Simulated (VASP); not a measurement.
# LiAg (Pm-3m) in VASP: notebook

The runs below take LiAg through single point, with PBE.

All numbers are computed with VASP 6.6.1; they aren't measurements. Logs are shortened: lines on timing, memory, paths and dates and some standing lists are left out, and cuts for length are marked.

## 1. The structure

It takes space group Pm-3m (No. 221, cubic). The conventional cell has a = 3.168 Å, b = 3.168 Å, c = 3.168 Å, α = 90.00°, β = 90.00°, γ = 90.00°. Li (site symmetry m-3m) has 8 Ag at 2.74 Å as nearest neighbours. Ag (site symmetry m-3m) has 8 Li at 2.74 Å as nearest neighbours.

## 2. Single point, PBE

Contents of INCAR:

```
SYSTEM = LiAg
PREC     = Accurate       ! precision mode
ENCUT    = 520            ! plane-wave cutoff, eV
EDIFF    = 1E-7           ! SCF threshold, eV
ISMEAR   = 0              ! smearing method
SIGMA    = 0.1            ! smearing width, eV
LREAL    = .FALSE.        ! projectors in reciprocal space
LASPH    = .TRUE.         ! aspherical terms in the spheres
NELM     = 80             ! most SCF steps
ALGO     = Fast           ! electronic algorithm
ISIF     = 2              ! what is computed and relaxed
LWAVE    = .FALSE.        ! write WAVECAR
LCHARG   = .TRUE.         ! write CHGCAR
GGA      = PE             ! functional
LELF     = .TRUE.         ! ELF
LVHAR    = .TRUE.       
NBANDS   = 14             ! bands
```

Contents of KPOINTS:

```
Automatic mesh
0
G
  6 6 6
  0 0 0
```

Contents of POSCAR:

```
LiAg
1.0
    3.1680000000      0.0000000000      0.0000000000
    0.0000000000      3.1680000000      0.0000000000
    0.0000000000      0.0000000000      3.1680000000
Li Ag
1 1
Direct
    0.0000000000      0.0000000000      0.0000000000
    0.5000000000      0.5000000000      0.5000000000
```

Potentials or basis: VASP PAW PBE potentials, release 64 (Li_sv, Ag).

On the command line:

```console
$ cat potpaw_PBE.64/Li_sv/POTCAR potpaw_PBE.64/Ag/POTCAR > POTCAR
$ mpirun -np 1 vasp_std > vasp.out
```

OUTCAR:

```text
SYSTEM = LiAg
   PREC = Accurate
   ENCUT = 520
   EDIFF = 1E-7
   ISMEAR = 0
   LREAL = .FALSE.
   LASPH = .TRUE.
   NELM = 80
   ISIF = 2
   GGA = PE

 ion  position               nearest neighbor table
   1  0.000  0.000  0.000-   2 2.74   2 2.74   2 2.74   2 2.74   2 2.74   2 2.74   2 2.74   2 2.74

   2  0.500  0.500  0.500-   1 2.74   1 2.74   1 2.74   1 2.74   1 2.74   1 2.74   1 2.74   1 2.74

  LATTYP: Found a simple cubic cell.
 ALAT       =     3.1680000000

  Lattice vectors:

 A1 = (   3.1680000000,   0.0000000000,   0.0000000000)
 A2 = (   0.0000000000,   3.1680000000,   0.0000000000)
 A3 = (   0.0000000000,   0.0000000000,   3.1680000000)

Analysis of symmetry for initial positions (statically):
=====================================================================
 Subroutine PRICEL returns:
 Original cell was already a primitive cell.

 Routine SETGRP: Setting up the symmetry group for a
 simple cubic supercell.

 Subroutine GETGRP returns: Found 48 space group operations
 (whereof 48 operations were pure point group operations)
 out of a pool of 48 trial point group operations.

The static configuration has the point symmetry O_h .

Analysis of symmetry for dynamics (positions and initial velocities):
=====================================================================
 Subroutine PRICEL returns:
 Original cell was already a primitive cell.

 Routine SETGRP: Setting up the symmetry group for a
 simple cubic supercell.

 Subroutine GETGRP returns: Found 48 space group operations
 (whereof 48 operations were pure point group operations)
 out of a pool of 48 trial point group operations.

The dynamic configuration has the point symmetry O_h .

 Subroutine INISYM returns: Found 48 space group operations
 (whereof 48 operations are pure point group operations),
 and found     1 'primitive' translations

----------------------------------------------------------------------------------------

                                     Primitive cell

  volume of cell :      31.7948

  direct lattice vectors                    reciprocal lattice vectors
     3.168000000  0.000000000  0.000000000     0.315656566  0.000000000  0.000000000
     0.000000000  3.168000000  0.000000000     0.000000000  0.315656566  0.000000000
     0.000000000  0.000000000  3.168000000     0.000000000  0.000000000  0.315656566

  length of vectors
     3.168000000  3.168000000  3.168000000     0.315656566  0.315656566  0.315656566

  position of ions in fractional coordinates (direct lattice)
     0.000000000  0.000000000  0.000000000
     0.500000000  0.500000000  0.500000000

  ion indices of the primitive-cell ions
   primitive index   ion index
                 1           1
                 2           2

----------------------------------------------------------------------------------------

 KPOINTS: Automatic mesh

Automatic generation of k-mesh.
 Grid dimensions read from file:
 generate k-points for:    6    6    6

 Generating k-lattice:

  Cartesian coordinates                     Fractional coordinates (reciprocal lattice)
     0.052609428  0.000000000  0.000000000     0.166666667  0.000000000  0.000000000
     0.000000000  0.052609428  0.000000000     0.000000000  0.166666667  0.000000000
     0.000000000  0.000000000  0.052609428     0.000000000  0.000000000  0.166666667

  Length of vectors
     0.052609428  0.052609428  0.052609428

  Shift w.r.t. Gamma in fractional coordinates (k-lattice)
     0.000000000  0.000000000  0.000000000

 Subroutine IBZKPT returns following result:
 ===========================================

 Found     20 irreducible k-points:

 Following reciprocal coordinates:
            Coordinates               Weight
  0.000000  0.000000  0.000000      1.000000
  0.166667  0.000000  0.000000      6.000000
  0.333333  0.000000  0.000000      6.000000
  0.500000  0.000000  0.000000      3.000000
  0.166667  0.166667  0.000000     12.000000
  0.333333  0.166667  0.000000     24.000000
[... 12 lines left out ...]
  0.500000  0.500000  0.333333      6.000000
  0.500000  0.500000  0.500000      1.000000
   k-points           NKPTS =     20   k-points in BZ     NKDIM =     20   number of bands    NBANDS=     14
   number of dos      NEDOS =    301   number of ions     NIONS =      2
   total plane-waves  NPLWV =  13824
   dimension x,y,z NGX =    24 NGY =   24 NGZ =   24
   dimension x,y,z NGXF=    48 NGYF=   48 NGZF=   48
   ions per type =               1   1
   NGX,Y,Z   is equivalent  to a cutoff of  12.59, 12.59, 12.59 a.u.
   NGXF,Y,Z  is equivalent  to a cutoff of  25.19, 25.19, 25.19 a.u.
 SYSTEM =  LiAg
   PREC   = accura    normal or accurate (medium, high low for compatibility)
   ISTART =      0    job   : 0-new  1-cont  2-samecut
   ICHARG =      2    charge: 1-file 2-atom 10-const
   ISPIN  =      1    spin polarized calculation?
   LNONCOLLINEAR =      F non collinear calculations
   LSORBIT =      F    spin-orbit coupling
   LASPH  =      T    aspherical Exc in radial PAW
   ENCUT  =  520.0 eV  38.22 Ry    6.18 a.u.   5.89  5.89  5.89*2*pi/ulx,y,z
   NELM   =     80;   NELMIN=  2; NELMDL= -5     # of ELM steps
   EDIFF  = 0.1E-06   stopping-criterion for ELM
   LREAL  =      F    real-space projection
   EDIFFG = 0.1E-05   stopping-criterion for IOM
   NSW    =      0    number of steps for IOM
   IBRION =     -1    ionic relax: 0-MD 1-quasi-New 2-CG
   NFREE  =      0    steps in history (QN), initial steepest desc. (CG)
   ISIF   =      2    stress and relaxation
   ISYM   =      2    0-nonsym 1-usesym 2-fastsym
   POTIM  = 0.5000    time-step for ionic-motion
   TEBEG  =    0.0;   TEEND  =   0.0 temperature during run
   PSTRESS=    0.0 pullay stress
   NELECT =      14.0000    total number of electrons
   NUPDOWN=      -1.0000    fix difference up-down
   EMIN   =  10.00;   EMAX   =-10.00  energy-range for DOS
   EFERMI =   0.00;   METHOD = LEGACY
   ISMEAR =     0;   SIGMA  =   0.10  broadening in eV -4-tet -1-fermi 0-gaus
   EFERMI_NEDOS =   21; number of points for ismear=-14 and -15
   IALGO  =     68    algorithm
   IMIX   =      4    mixing-type and parameters
     AMIX     =   0.40;   BMIX     =  1.00
     AMIX_MAG =   1.60;   BMIX_MAG =  1.00
  volume/ion in A,a.u.               =      15.90       107.28
  Fermi-wavevector in a.u.,A,eV,Ry     =   1.245467  2.353592 21.105206  1.551189
  Thomas-Fermi vector in A             =   2.379688
   LORBIT       =      0    0 simple, 1 ext, 2 COOP (PROOUT), +10 PAW based schemes
   GGA     = PE    functional components
   LHFCALC =     F    Hartree Fock is set to
   AEXX    =    0.0000 exact exchange contribution
   IVDW    =     0    specifies the selected vdW correction
   LEPSILON=     F    determine dielectric tensor
   LRPA    =     F    only Hartree local field effects (RPA)
 non-spin polarized calculation
 RMM-DIIS sequential band-by-band and
 Gauss-broadening in eV      SIGMA  =   0.10
  energy-cutoff  :      520.00
  volume of cell :       31.79
 maximum number of plane-waves:       876
 NGX is ok and might be reduce to    24
   NGX = 11   NGY = 11   NGZ = 11

 number of electron      13.9999995 magnetization

 Free energy of the ion-electron system (eV)
  ---------------------------------------------------
  ext. energy  EPLUGINS =         0.00000000
  ---------------------------------------------------
  free energy    TOTEN  =        -5.08552823 eV

  energy without entropy =       -5.08341150  energy(sigma->0) =       -5.08446986

 E-fermi :   4.9133     XC(G=0): -10.2089

 val. band max:        4.7575405341   @ k =   0.5000   0.1667   0.1667
 cond. band min:       4.9989867697   @ k =   0.5000   0.3333   0.0000
 fundamental gap:      0.2414462356
 Fermi energy:         4.9132699708

 k-point     1 :       0.0000    0.0000    0.0000
  band No.  band energies     occupation
      1     -40.6594      2.00000
      2      -0.8666      2.00000
      3      -0.0756      2.00000
      4      -0.0756      2.00000
      5       1.3062      2.00000
      6       1.3062      2.00000
      7       1.3062      2.00000
      8      12.0394      0.00000
      9      12.0394      0.00000
     10      12.0394      0.00000
     11      16.7731      0.00000
     12      16.7731      0.00000
     13      21.0680      0.00000
     14      26.2410      0.00000

 k-point     2 :       0.1667    0.0000    0.0000
  band No.  band energies     occupation
      1     -40.6582      2.00000
      2      -0.5539      2.00000
      3      -0.0329      2.00000
      4       0.1753      2.00000
      5       1.1659      2.00000
      6       1.1659      2.00000
      7       1.3183      2.00000
      8       9.8397      0.00000
      9      12.6536      0.00000
     10      12.6536      0.00000
     11      16.7508      0.00000
     12      18.6742      0.00000
     13      21.3451      0.00000
     14      23.6269      0.00000

 k-point     3 :       0.3333    0.0000    0.0000
  band No.  band energies     occupation
      1     -40.6557      2.00000
      2      -0.2453      2.00000
      3       0.0544      2.00000
      4       0.9043      2.00000
      5       0.9043      2.00000
      6       1.3425      2.00000
      7       1.4520      2.00000
      8       6.6205      0.00000
      9      14.3375      0.00000
     10      14.3375      0.00000
     11      16.6950      0.00000
     12      19.4437      0.00000
     13      20.0023      0.00000
     14      20.0023      0.00000
[... 256 lines left out ...]
 k-point    19 :       0.5000    0.5000    0.3333
  band No.  band energies     occupation
      1     -40.6470      2.00000
      2      -0.0960      2.00000
      3       0.1124      2.00000
      4       0.1124      2.00000
      5       1.3856      2.00000
      6       1.7929      2.00000
      7       7.8487      0.00000
      8       7.8487      0.00000
      9       8.5977      0.00000
     10      11.5443      0.00000
     11      13.6766      0.00000
     12      13.6766      0.00000
     13      14.7167      0.00000
     14      15.5184      0.00000

 k-point    20 :       0.5000    0.5000    0.5000
  band No.  band energies     occupation
      1     -40.6457      2.00000
      2      -0.0885      2.00000
      3      -0.0885      2.00000
      4      -0.0885      2.00000
      5       1.7999      2.00000
      6       1.7999      2.00000
      7       9.5719      0.00000
      8       9.5719      0.00000
      9       9.5719      0.00000
     10      11.4357      0.00000
     11      11.4357      0.00000
     12      11.4357      0.00000
     13      12.3968      0.00000
     14      15.2187      0.00000

------------------------ aborting loop because EDIFF is reached ----------------------------------------

  FORCE on cell =-STRESS in cart. coord.  units (eV):
  Direction    XX          YY          ZZ          XY          YZ          ZX
  --------------------------------------------------------------------------------------
  -------------------------------------------------------------------------------------
  Total        0.1817088      0.1817088      0.1817088     -0.0000000     -0.0000000      0.0000000
  in kB        9.1565331      9.1565331      9.1565331     -0.0000000     -0.0000000      0.0000000
  external PRESSURE =       9.1565331 kB  Pullay stress =       0.0000000 kB

 VOLUME and BASIS-vectors are now :
 -----------------------------------------------------------------------------
  energy-cutoff  :      520.00
  volume of cell :       31.79
      direct lattice vectors                 reciprocal lattice vectors
     3.168000000  0.000000000  0.000000000     0.315656566  0.000000000  0.000000000
     0.000000000  3.168000000  0.000000000     0.000000000  0.315656566  0.000000000
     0.000000000  0.000000000  3.168000000     0.000000000  0.000000000  0.315656566

 POSITION                                       TOTAL-FORCE (eV/Angst)
 -----------------------------------------------------------------------------------
      0.00000      0.00000      0.00000         0.000000      0.000000      0.000000
      1.58400      1.58400      1.58400         0.000000      0.000000      0.000000
 -----------------------------------------------------------------------------------
    total drift:                                0.000000     -0.000000     -0.000000

  FREE ENERGIE OF THE ION-ELECTRON SYSTEM (eV)
  ---------------------------------------------------
  free  energy   TOTEN  =        -5.0855282274 eV

  energy  without entropy=       -5.0834114984  energy(sigma->0) =       -5.08446986
```

Run time: 16 s. Hardware: 1 thread of Intel Xeon Platinum 8175M at 2.50GHz (Skylake/Cascade Lake), shared host; peak memory 0.14 GiB.

What came out:

| Item | Value |
| --- | --- |
| Free energy | -5.0855 eV |
| Band gap on the k mesh | none (metal or under the smearing width) |

Caveat: the cutoff is under 1.25 times the usual one of these potentials, so pressure, stress and relaxed cells hold a basis-set (Pulay) error.

## 3. Single point, PBE

This run uses another cell than the first one, of 17.68 Å³/atom, 1.112 times its volume.

Contents of INCAR:

```
SYSTEM = LiAg
PREC = Accurate ; ENCUT = 520
EDIFF = 1E-6 ; ISMEAR = 0
SIGMA = 0.1 ; LREAL = .False.
LASPH = .True. ; NELM = 100
ALGO = Normal ; ISIF = 2
LWAVE = .False. ; LCHARG = .False.
GGA = PE ; NBANDS = 14
```

Contents of KPOINTS:

```
regular mesh
0
Gamma
  14 14 14
  0 0 0
```

Contents of POSCAR:

```
LiAg
1.0
    3.2819972279      0.0000000000      0.0000000000
    0.0000000000      3.2819972279      0.0000000000
    0.0000000000      0.0000000000      3.2819972279
Li Ag
1 1
Direct
    0.0000000000      0.0000000000      0.0000000000
    0.5000000000      0.5000000000      0.5000000000
```

Potentials or basis: VASP PAW PBE potentials, release 64 (Li_sv, Ag).

On the command line:

```console
$ cat potpaw_PBE.64/Li_sv/POTCAR potpaw_PBE.64/Ag/POTCAR > POTCAR
$ mpirun -np 1 vasp_std > vasp.out
```

It took 9.8 s on 1 thread of Intel Xeon 6975P-C (Granite Rapids), shared host; peak memory 0.18 GiB.

Results (log left out):

| Quantity | Value |
| --- | --- |
| Free energy | -5.0375 eV |
| Band gap on the k mesh | none (metal or under the smearing width) |

Levels at points of the mesh, in eV from the Fermi level:
| k point | band 4 | band 5 | band 6 | band 7 | band 8 | band 9 | band 10 | band 11 |
| --- | --- | --- | --- | --- | --- | --- | --- | --- |
| (0.00, 0.00, 0.00) | -4.97 | -3.84 | -3.84 | -3.84 | 6.45 | 6.45 | 6.45 | 10.81 |
| (0.50, 0.00, 0.00) | -4.27 | -4.27 | -3.81 | -1.74 | -1.22 | 10.62 | 10.62 | 11.03 |
| (0.50, 0.50, 0.00) | -4.17 | -4.17 | -3.46 | 0.24 | 0.24 | 1.95 | 5.97 | 11.01 |
| (0.50, 0.50, 0.50) | -4.98 | -3.43 | -3.43 | 4.12 | 4.12 | 4.12 | 5.76 | 5.76 |

Caveat: the cutoff is under 1.25 times the usual one of these potentials, so pressure, stress and relaxed cells hold a basis-set (Pulay) error.
